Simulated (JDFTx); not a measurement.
# CuF2 (P1) in JDFTx: single point with PBEsol

Aim: the single point of CuF2 with PBEsol.

Everything below comes from runs of JDFTx 1.7.0 (patched build). Logs are shortened: lines on timing, memory, paths and dates and some standing lists are left out, and cuts for length are marked. The log counts tension as positive stress, the text compression.

### 1 The cell of the first run

The typed cell holds 6 atoms: a = 3.320 Å, b = 4.540 Å, c = 5.343 Å, α = 90.00°, β = 121.44°, γ = 90.00°.

### 2 Single point, PBEsol (atoms moved at random, drawn with an rms of 0.05 Å)

File CuF2.in:

```
lattice \
    6.2738907338     0.0000000000    -5.2664178235 \
    0.0000000000     8.5793566058     0.0000000000 \
    0.0000000000     0.0000000000     8.6151348914
coords-type Lattice
ion Cu     0.0113420000     0.5122810000     0.5033390000 1
ion Cu    -0.0051250000    -0.0173780000    -0.0033760000 1
ion F      0.2537790000     0.2007460000     0.8054360000 1
ion F      0.7540140000     0.7070780000     0.7042910000 1
ion F      0.7663150000     0.8018030000     0.2180620000 1
ion F      0.2604520000     0.2918690000     0.3107400000 1

ion-species pseudo/Cu.upf
ion-species pseudo/F.upf
elec-cutoff 46 368
elec-ex-corr gga-PBEsol
kpoint-folding 9 6 6
elec-smearing Fermi 0.0018374661
elec-n-bands 42
electronic-SCF nIterations 100 energyDiffThreshold 1e-09
electronic-minimize nIterations 30 energyDiffThreshold 1e-7
converge-empty-states yes
forces-output-coords Cartesian

dump-name run.$VAR
dump End Ecomponents EigStats BandEigs Kpoints Forces Stress
```

Potentials or basis: PseudoDojo-SR-PBEsol-0.4.1-standard with smoothed tails.

The run is started by

```sh
jdftx -c 1 -i CuF2.in -o CuF2.out
```

Standard output:

```text
*************** JDFTx 1.7.0 (patched build) ***************

Input parsed successfully to the following command list (including defaults):
[... the input with its defaults ...]

---------- Setting up symmetries ----------

Non-trivial transmission matrix:
[   1   0   1  ]
[   0   1   0  ]
[   0   0   1  ]
with reduced lattice vectors:
[      6.273891      0.000000      1.007473  ]
[      0.000000      8.579357      0.000000  ]
[      0.000000      0.000000      8.615135  ]

Found 4 point-group symmetries of the bravais lattice
Found 1 space-group symmetries with basis
Applied RMS atom displacement 0 bohrs to make symmetries exact.

---------- Initializing the Grid ----------
R =
[      6.27389            0     -5.26642  ]
[            0      8.57936            0  ]
[            0            0      8.61513  ]
unit cell volume = 463.718
G =
[    1.00148         -0   0.612204  ]
[          0   0.732361         -0  ]
[          0          0   0.729319  ]
Minimum fftbox size, Smin = [  56  76  88  ]
Chosen fftbox size, S = [  56  80  90  ]

---------- Initializing tighter grid for wavefunction operations ----------
R =
[      6.27389            0     -5.26642  ]
[            0      8.57936            0  ]
[            0            0      8.61513  ]
unit cell volume = 463.718
G =
[    1.00148         -0   0.612204  ]
[          0   0.732361         -0  ]
[          0          0   0.729319  ]
Minimum fftbox size, Smin = [  40  56  64  ]
Chosen fftbox size, S = [  40  56  64  ]

---------- Exchange Correlation functional ----------
Initalized PBEsol GGA exchange.
Initalized PBEsol GGA correlation.

---------- Setting up pseudopotentials ----------
Width of ionic core gaussian charges (only for fluid interactions / plotting) set to 0

Reading pseudopotential file 'pseudo/Cu.upf':
  'Cu' pseudopotential, 'PBESOL' functional
  Generated using ONCVPSP code by D. R. Hamann
  19 valence electrons, 4 orbitals, 6 projectors, 1001 radial grid points, with lMax = 2
    3S    l: 0   occupation:  2.0   eigenvalue: -4.204292
    3P    l: 1   occupation:  6.0   eigenvalue: -2.645923
    3D    l: 2   occupation: 10.0   eigenvalue: -0.185942
    4S    l: 0   occupation:  1.0   eigenvalue: -0.169360
  Core radius for overlap checks: 1.70 bohrs.

Reading pseudopotential file 'pseudo/F.upf':
  'F' pseudopotential, 'PBESOL' functional
  Generated using ONCVPSP code by D. R. Hamann
  7 valence electrons, 2 orbitals, 5 projectors, 832 radial grid points, with lMax = 2
    2S    l: 0   occupation:  2.0   eigenvalue: -1.092210
    2P    l: 1   occupation:  5.0   eigenvalue: -0.406148
  Core radius for overlap checks: 1.56 bohrs.

Initialized 2 species with 6 total atoms.

Folded 1 k-points by 9x6x6 to 324 k-points.

---------- Setting up k-points, bands, fillings ----------
Adding inversion symmetry to k-mesh for non-inversion-symmetric unit cell.
Reduced to 164 k-points under symmetry.
Computing the number of bands and number of electrons
Calculating initial fillings.
nElectrons:  66.000000   nBands: 42   nStates: 164

----- Setting up reduced wavefunction bases (one per k-point) -----
average nbasis = 6910.664 , ideal nbasis = 6910.103

---------- Setting up ewald sum ----------
Optimum gaussian width for ewald sums = 2.290706 bohr.
Real space sum over 1053 unit cells with max indices [  6  4  4  ]
Reciprocal space sum over 3315 terms with max indices [  6  7  8  ]

---------- Allocating electronic variables ----------
Initializing wave functions:  linear combination of atomic orbitals
Note: number of bands (42) exceeds available atomic orbitals (36)
Cu pseudo-atom occupations:   s ( 2 1 )  p ( 6 )  d ( 10 )
F pseudo-atom occupations:   s ( 2 )  p ( 5 )
	FillingsUpdate:  mu: +0.334620103  nElectrons: 66.000000
LCAOMinimize: Iter:   0  F: -466.1427012804535934  |grad|_K:  2.449e-03  alpha:  1.000e+00
	FillingsUpdate:  mu: +0.246261664  nElectrons: 66.000000
LCAOMinimize: Iter:   1  F: -466.5613937391663057  |grad|_K:  1.027e-03  alpha:  3.605e-01  linmin: -2.761e-02  cgtest: -3.331e-03
	FillingsUpdate:  mu: +0.260713316  nElectrons: 66.000000
[... 21 lines of inner loops ...]
LCAOMinimize: Iter:  10  F: -466.5757086498571198  |grad|_K:  1.309e-06  alpha:  4.330e-01  linmin:  3.074e-04  cgtest: -3.852e-03
	FillingsUpdate:  mu: +0.232648685  nElectrons: 66.000000
LCAOMinimize: Iter:  11  F: -466.5757087620208381  |grad|_K:  4.800e-07  alpha:  4.532e-01  linmin:  5.248e-06  cgtest:  4.609e-03
LCAOMinimize: Converged (|Delta F|<1.000000e-06 for 2 iters).

-------- Electronic minimization -----------
Will mix electronic density at each iteration.
	FillingsUpdate:  mu: +0.232648685  nElectrons: 66.000000
	FillingsUpdate:  mu: +0.222168229  nElectrons: 66.000000
SCF: Cycle:  0   F: -466.668948850452239   dF: -9.324e-02   |Residual|: 3.517e-01   |deigs|: 7.127e-02
	FillingsUpdate:  mu: +0.250860996  nElectrons: 66.000000
SCF: Cycle:  1   F: -466.768205869414317   dF: -9.926e-02   |Residual|: 1.511e-01   |deigs|: 4.766e-02
	FillingsUpdate:  mu: +0.236476420  nElectrons: 66.000000
SCF: Cycle:  2   F: -466.784903813016683   dF: -1.670e-02   |Residual|: 4.753e-02   |deigs|: 1.633e-02
	FillingsUpdate:  mu: +0.235788835  nElectrons: 66.000000
SCF: Cycle:  3   F: -466.707502249694187   dF: +7.740e-02   |Residual|: 2.305e-01   |deigs|: 4.542e-03
	FillingsUpdate:  mu: +0.234430892  nElectrons: 66.000000
SCF: Cycle:  4   F: -466.785483378833248   dF: -7.798e-02   |Residual|: 1.689e-02   |deigs|: 4.342e-03
	FillingsUpdate:  mu: +0.236694699  nElectrons: 66.000000
SCF: Cycle:  5   F: -466.785721337796645   dF: -2.380e-04   |Residual|: 4.695e-03   |deigs|: 2.260e-03
	FillingsUpdate:  mu: +0.237257311  nElectrons: 66.000000
SCF: Cycle:  6   F: -466.785730386113187   dF: -9.048e-06   |Residual|: 3.585e-03   |deigs|: 5.143e-04
	FillingsUpdate:  mu: +0.237047618  nElectrons: 66.000000
SCF: Cycle:  7   F: -466.785737204552277   dF: -6.818e-06   |Residual|: 2.283e-03   |deigs|: 3.055e-04
	FillingsUpdate:  mu: +0.237078751  nElectrons: 66.000000
SCF: Cycle:  8   F: -466.785743739297516   dF: -6.535e-06   |Residual|: 7.244e-04   |deigs|: 6.358e-05
	FillingsUpdate:  mu: +0.237129444  nElectrons: 66.000000
SCF: Cycle:  9   F: -466.785744387085856   dF: -6.478e-07   |Residual|: 2.977e-04   |deigs|: 5.012e-05
	FillingsUpdate:  mu: +0.237149726  nElectrons: 66.000000
SCF: Cycle: 10   F: -466.785744449563424   dF: -6.248e-08   |Residual|: 1.681e-04   |deigs|: 2.302e-05
	FillingsUpdate:  mu: +0.237163945  nElectrons: 66.000000
SCF: Cycle: 11   F: -466.785744470994018   dF: -2.143e-08   |Residual|: 1.251e-04   |deigs|: 1.509e-05
	FillingsUpdate:  mu: +0.237155790  nElectrons: 66.000000
SCF: Cycle: 12   F: -466.785744491402397   dF: -2.041e-08   |Residual|: 4.221e-05   |deigs|: 1.069e-05
	FillingsUpdate:  mu: +0.237154693  nElectrons: 66.000000
SCF: Cycle: 13   F: -466.785744494420044   dF: -3.018e-09   |Residual|: 1.595e-05   |deigs|: 6.039e-06
	FillingsUpdate:  mu: +0.237153004  nElectrons: 66.000000
SCF: Cycle: 14   F: -466.785744495072777   dF: -6.527e-10   |Residual|: 6.552e-06   |deigs|: 5.577e-06
	FillingsUpdate:  mu: +0.237153670  nElectrons: 66.000000
SCF: Cycle: 15   F: -466.785744495255642   dF: -1.829e-10   |Residual|: 3.609e-06   |deigs|: 5.356e-06
SCF: Converged (|Delta E|<1.000000e-09 for 2 iters).

Setting wave functions to eigenvectors of Hamiltonian
Converging empty states (this may take a while): |deigs|: 1.032e-04

# Stress tensor in Cartesian coordinates [Eh/a0^3]:
[  2.59457e-05 -8.23871e-06  1.13167e-05  ]
[ -8.23871e-06  -3.4155e-05 -1.10317e-05  ]
[  1.13167e-05 -1.10317e-05 -4.10726e-05  ]

# Ionic positions in lattice coordinates:
ion Cu   0.011342000000000   0.512281000000000   0.503339000000000 1
ion Cu  -0.005125000000000  -0.017378000000000  -0.003376000000000 1
ion F   0.253779000000000   0.200746000000000   0.805436000000000 1
ion F   0.754014000000000   0.707078000000000   0.704291000000000 1
ion F   0.766315000000000   0.801803000000000   0.218062000000000 1
ion F   0.260452000000000   0.291869000000000   0.310740000000000 1

# Forces in Cartesian coordinates:
force Cu  -0.000854786202053  -0.021374246571120   0.010907710767745 1
force Cu   0.003060437414251   0.028417185718125   0.018918996566000 1
force F  -0.000234611706855   0.004883679861846  -0.005421488202213 1
force F  -0.001317845720874  -0.009037813587929  -0.007289259733961 1
force F  -0.001572582467684   0.001430954166014  -0.008249028167791 1
force F   0.000921369057487  -0.004310014293997  -0.008882273350504 1

# Energy components:
   Eewald =     -260.2033886312946720
       EH =      178.5679593464869015
     Eloc =     -488.8510972531673247
      Enl =      -77.7213954974346848
      Exc =      -67.7754338647191332
 Exc_core =       10.3372644278348904
       KE =      238.8617815274360510
-------------------------------------
     Etot =     -466.7843099448581370
       TS =        0.0014345503974792
-------------------------------------
        F =     -466.7857444952556421

IonicMinimize: Iter:   0  F: -466.785744495255642  |grad|_K:  1.083e-02
IonicMinimize: None of the convergence criteria satisfied after 0 iterations.

#--- Lowdin population analysis ---
# oxidation-state Cu +1.273 +1.268
# oxidation-state F -0.575 -0.568 -0.569 -0.575

Dumping 'run.eigStats' ...
	eMin: -3.861551 at state 1 ( [ +0.000000 +0.000000 +0.166667 ] spin 0 )
	HOMO: +0.237149 at state 19 ( [ +0.000000 +0.500000 +0.500000 ] spin 0 )
	mu  : +0.237152
	LUMO: +0.237220 at state 18 ( [ +0.000000 +0.500000 +0.333333 ] spin 0 )
	eMax: +0.822823 at state 19 ( [ +0.000000 +0.500000 +0.500000 ] spin 0 )
	HOMO-LUMO gap: +0.000071
	Optical gap  : +0.000335 at state 18 ( [ +0.000000 +0.500000 +0.333333 ] spin 0 )
Done!
```

It took 21 min on 1 thread of Intel Xeon 6975P-C (Granite Rapids), shared host; peak memory 2.3 GiB.

Results:

```yaml
Free_energy: -12701.8872 eV
Pressure: 0.5 GPa
Largest_force: 1.763 eV/Å
Band_gap_on_the_k_mesh: none (metal or under the smearing width)
Loewdin_charges: Cu +1.27; F -0.57 e
```

Forces in eV/Å, atoms in the order of the input:
```
Cu  -0.044 -1.099  0.561
Cu   0.157  1.461  0.973
F   -0.012  0.251 -0.279
F   -0.068 -0.465 -0.375
F   -0.081  0.074 -0.424
F    0.047 -0.222 -0.457
```

Stress tensor (GPa, compression positive):
```
-0.76  0.24 -0.33
 0.24  1.00  0.32
-0.33  0.32  1.21
```

Caveat: the run has no spin polarisation; semilocal functionals often make such compounds metallic where correlation or magnetic order opens a gap, which also shifts bond lengths.
